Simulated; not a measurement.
Runs of the program on SrMn2P2. The structure is trigonal, space group P-3m1 (No. 164). Conventional cell: a = 3.852 Å, b = 3.852 Å, c = 7.126 Å, α = 90.00°, β = 90.00°, γ = 120.00°. Sr (site symmetry -3m) has 6 P at 3.06 Å as nearest neighbours. Mn (site symmetry 3m) has 4 P at 2.27 to 2.32 Å as nearest neighbours. Around P (site symmetry 3m) lie 4 Mn at 2.27 to 2.32 Å. The cell is a database's computed one.

| task | level | spin | U | cell | hubbard projectors | double counting | gap on the mesh (eV) | pressure (GPa) | moment (μB) | largest force (eV/Å) |
| --- | --- | --- | --- | --- | --- | --- | --- | --- | --- | --- |
| single point | PBE+U | off | Mn d U = 4 eV | as given | ortho-atomic (the default) | fll (the default) | - | -1.1 | - | (a) |
| single point | PBE | collinear, ferromagnetic start | - | as given | - | - | none | -0.4 | 4.15 | 0.04 |
| relaxation of cell and atoms | LDA | collinear, ferromagnetic start | - | relaxed | - | - | none | 0.0 | (b) | - |
| single point | PBE+U | collinear, ferrimagnetic start | Mn d U = 4 eV | as given | ortho-atomic (the default) | fll (the default) | none | 20.4 | 0.00 | 2.56 |
| single point | PBE+U | collinear, antiferromagnetic start | Mn d U = 4 eV | as given | ortho-atomic (the default) | fll (the default) | none | 20.4 | 0.00 | 2.56 |

Alike in all rows: potentials or basis built-in PAW; k mesh 6 × 6 × 3; cutoff (eV) 420; smearing fermi-dirac 0.05 eV.

Problem. Estimate the missing entries.

Solution. (a) 0.27; (b) 2.71.

Caveats: the U is typed as a test and isn't derived for this compound (some runs); the magnetic or orbital state may not be the lowest (some runs); forces of over 1 eV/Å show positions far from the minimum, so gaps and moduli don't describe the material at rest (some runs); the plane-wave basis is chosen anew once the cell has moved, so the energies of steps on either side of that aren't comparable (some runs); the PAW data sets come from PBE, with cores solved anew for the run's functional, which leaves a small shift of forces and pressure (some runs).

A k mesh can miss the band edges, and the runs leave out spin-orbit coupling on Sr.

A gap of «none» marks a metal or a gap under the smearing width.

Wall times with 5 atoms in the input: PBE single point, 1.9 s; PBE+U single point (3 runs), 1.5 to 4.8 s each; LDA cell relaxation, 9.5 s. They ran on 2 threads of AMD EPYC 9B45 (Zen 5). Launch command: `dft run input.yaml --threads 2 --pin off --max-ram 5632MiB --backend cpu --events-out ev --progress --plain --runs-dir out`. The times give a sense of scale, and aren't a controlled comparison. The hosts were shared with other jobs. The program was a development build.
